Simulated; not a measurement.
# Calculated gradients around a point defect for BAs with Sn replacing B

Defect: Sn replacing B, cell charge +1, 54 atoms; a supercell of BAs (zinc blende type, F-43m) built from a structure deposited in the COD, with the ions relaxed around the defect (PBE).

Space group F-43m (No. 216); a = 14.3310 Å.

```csv
site,Wyckoff,site symmetry,x,y,z
Sn,4a,-43m,0.0000,0.0000,0.0000
B2,48h,..m,0.1694,0.0008,0.1694
B5,16e,.3m,0.3336,0.8336,0.1664
B9,16e,.3m,0.6668,0.6668,0.3332
B15,24f,2.mm,0.5000,0.6663,0.5000
As28,16e,.3m,0.0969,0.9031,0.0969
As29,24g,2.mm,0.2500,0.9173,0.2500
As33,48h,..m,0.5831,0.7495,0.4169
As41,16e,.3m,0.4168,0.5832,0.4168
As54,4c,-43m,0.7500,0.2500,0.7500
```

One atom of each set is listed; the run and its k-mesh use a cell of 54 atoms with edges of 10.13, 10.13, 10.13 Å.

Method: Kohn–Sham DFT, PBE, plane waves and PAW, scalar-relativistic, 420 eV cutoff, Γ-centred 2×2×2 k-points, Fermi–Dirac smearing 0.01 eV, cell charge +1.

Conventions: |V_zz| ≥ |V_yy| ≥ |V_xx|, η = (V_xx − V_yy)/V_zz, C_Q = eQV_zz/h.

Moments used: Q(75As) = 311.0 mb; Q(11B) = 40.59 mb. A dash for C_Q marks nuclei without such a moment.

(1) What gradients do the nuclei at and around the defect feel?

Results:

(1) The run is not spin-polarised.

| site | atoms alike | distance (Å) | to the next image (Å) | V_zz (10²¹ V/m²) | η | C_Q (MHz) |
| --- | --- | --- | --- | --- | --- | --- |
| Sn | 1 | 0.00 | 10.13 | 0.00 | – | – |
| As28 | 4 | 2.41 | 8.29 | 3.55 | 0.00 | 26.7 |
| B2 | 12 | 3.43 | 6.70 | -0.26 | 0.92 | -0.257 |
| As33 | 12 | 3.97 | 7.06 | -1.22 | 0.80 | -9.14 |
| B15 | 6 | 4.78 | 7.55 | -0.040 | 0.37 | -0.039 |
| As29 | 6 | 5.20 | 5.20 | -2.19 | 0.93 | -16.5 |
| B5 | 4 | 5.85 | 5.85 | -0.082 | 0.00 | -0.081 |
| As41 | 4 | 6.21 | 6.21 | 0.066 | 0.00 | 0.493 |

The nearest sites are listed, then the nearest (where missing) and the farthest of each element: 8 of 10 sites, with |V_zz| up to 0.044 on the others.

In the pure host every site is cubic and has no gradient, so all of these come from the defect and its images; values under about 0.05 can also be noise of the relaxation.

The impurity has 4 As at 2.41 Å. Its isomer shift, from the density at the nucleus and a line fitted to measured compounds (rms miss 0.12 mm/s), is 1.60 mm/s against SnO₂, with ΔE_Q = 0.00 mm/s.

The defect repeats with the cell of 54 atoms, so it feels its images. As29, B5 and As41 lie about as near to a second image as to the first, so V_zz and η there (zeros too) aren't those beside a lone defect. The relaxation keeps the site symmetry -43m of the start, so the impurity can't leave its site; a start off the site could end lower. A uniform background compensates the cell's charge. Without spin–orbit coupling (the program notes it for Sn) the gradients can shift by some per cent, and by up to a factor of two as the program warns. The cell keeps the host's lattice, and with the defect in it the PBE pressure is 8 GPa (in a charged cell this depends on the convention for the mean potential). Where η is near 1 the sign of V_zz means little.

Time and hardware: the run behind this (54 atoms in its input) needed 2.1 min on one thread of Intel Xeon 6975P-C (Granite Rapids). Launch command: `dft run input.yaml --threads 1 --pin off --max-ram 3072MiB --backend cpu --events-out ev --progress --plain --runs-dir out`. The machine was shared, and the program was a development build.
